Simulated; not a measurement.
Calculated electric field gradients for Si3Mo5

The cell is an entry of the Crystallography Open Database (COD), taken as it stands.

Space group I4/mcm (No. 140); a = 9.6200, c = 4.9000 Å.

```
site  Wyckoff  site symmetry       x       y       z
 Si1       4a            422  0.0000  0.0000  0.2500
 Si3       8h           m.2m  0.6700  0.1700  0.5000
 Mo7       4b           -42m  0.5000  0.0000  0.7500
 Mo9      16k            m..  0.0740  0.2230  0.0000
```

One atom of each set is listed; the run and its k-mesh use a cell of 16 atoms with edges of 7.23, 7.23, 7.23 Å.

Method: Kohn–Sham DFT, PBE, plane waves and PAW, scalar-relativistic, 420 eV cutoff, Γ-centred 8×8×8 k-points, Fermi–Dirac smearing 0.02 eV.

C_Q = eQV_zz/h, which is 24.18 MHz for Q = 1 b and V_zz = 10²¹ V/m²; η = (V_xx − V_yy)/V_zz. ν_Q = 3|C_Q|/[2I(2I − 1)].

Mo-95: I = 5/2, Q = -22.00 mb. Q values from Pyykkö, Mol. Phys. 116, 1328 (2018).

**Question.** Which values are expected at the nuclei?

**Answer.** 

| site | atoms | first shell | C_Q (MHz) | η | ν_Q (MHz) |
| --- | --- | --- | --- | --- | --- |
| Mo7 | 2 | 10 Mo at 2.45–3.02 Å, 4 Si at 2.62 Å | -1.02 | 0.00 | 0.152 |
| Mo9 | 8 | 6 Si at 2.51–2.81 Å, 9 Mo at 2.76–3.20 Å | -2.46 | 0.72 | 0.368 |

An axis of threefold or higher order runs through Mo7, so V_zz lies along it and η is zero.

Si has no stable isotope with a ground-state quadrupole moment in the table, so these sites are left out.

The largest force is 0.4 eV/Å, so the atoms aren't at the calculated equilibrium and relaxing them would move these values. With no gap above 0.1 eV, as in a metal, the gradients can converge slowly in k. Without spin–orbit coupling (the program notes it for Mo) the gradients can shift by some per cent, and by up to a factor of two, as the program warns.

Run time: the run behind this (16 atoms in its input) took 19 s of wall time on 4 threads of Intel Xeon Platinum 8375C (Ice Lake), with a peak memory of 1.4 GiB. The command was `dft run input.yaml --threads 4 --pin off --max-ram 8192MiB --backend cpu --events-out ev --progress --plain --runs-dir out`. The host was shared, so the time is rough. The program was a development build.
